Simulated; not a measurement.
Field gradients at the nuclei in LaScO₃

The cell is an entry of the Crystallography Open Database (COD), ions relaxed with PBE at fixed cell.

```
CELL_PARAMETERS angstrom
5.79070 0.00000 0.00000
0.00000 8.09450 0.00000
0.00000 0.00000 5.68030
ATOMIC_POSITIONS crystal
La 0.95533 0.25000 0.01105
La 0.04467 0.75000 0.98895
La 0.54467 0.75000 0.51105
La 0.45533 0.25000 0.48895
Sc 0.50000 0.00000 0.00000
Sc 0.50000 0.50000 0.00000
Sc 0.00000 0.00000 0.50000
Sc 0.00000 0.50000 0.50000
O 0.29670 0.94685 0.70351
O 0.70330 0.44685 0.29649
O 0.20330 0.05315 0.20351
O 0.79670 0.55315 0.79649
O 0.70330 0.05315 0.29649
O 0.29670 0.55315 0.70351
O 0.79670 0.94685 0.79649
O 0.20330 0.44685 0.20351
O 0.53361 0.25000 0.89972
O 0.46639 0.75000 0.10028
O 0.96639 0.75000 0.39972
O 0.03361 0.25000 0.60028
```

Sites (sets of like atoms) are named by element and the number of their first atom in this list.

All values are calculated (DFT, PBE, plane waves and PAW, scalar-relativistic, 420 eV cutoff, Γ-centred 4×3×4 k-points, Fermi–Dirac smearing 0.02 eV), not measured.

Conventions: |V_zz| ≥ |V_yy| ≥ |V_xx|, η = (V_xx − V_yy)/V_zz, C_Q = eQV_zz/h. Directions are in the Cartesian axes of the cell vectors above, for the atom listed; none is given where the gradient is under 0.02 or η is above 0.95.

(1) Give the quadrupolar parameters of the distinct sites.

Results:

(1) 

```tsv
site	first atom	first shell	V_zz (10²¹ V/m²)	η	direction of V_zz (x, y, z)
La	1	8 O at 2.38–2.89 Å	-12.92	0.05	0.66 0.00 0.75
Sc	5	6 O at 2.10–2.12 Å	-0.74	0.98	–
O9	9	2 Sc at 2.10–2.12 Å, 1 La at 2.41 Å; also 2 La at 2.70–2.89 Å	1.94	0.23	0.45 0.67 -0.59
O17	17	2 Sc at 2.11 Å, 2 La at 2.38–2.52 Å	0.84	0.26	0.93 0.00 0.35
```

At O9 V_zz stands upright on the plane through its three neighbours (within 8°).

Without spin–orbit coupling (the program notes it for La) the gradients can shift by some per cent, and by up to a factor of two, as the program warns. Where η is near 1 the sign of V_zz means little.

The run behind this (20 atoms in its input) needed 76 s of wall time on one thread of Intel Xeon 6975P-C (Granite Rapids). The command was `dft run input.yaml --threads 1 --pin off --max-ram 3072MiB --backend cpu --events-out ev --progress --plain --runs-dir out`. The host was shared, and the program was a development build.
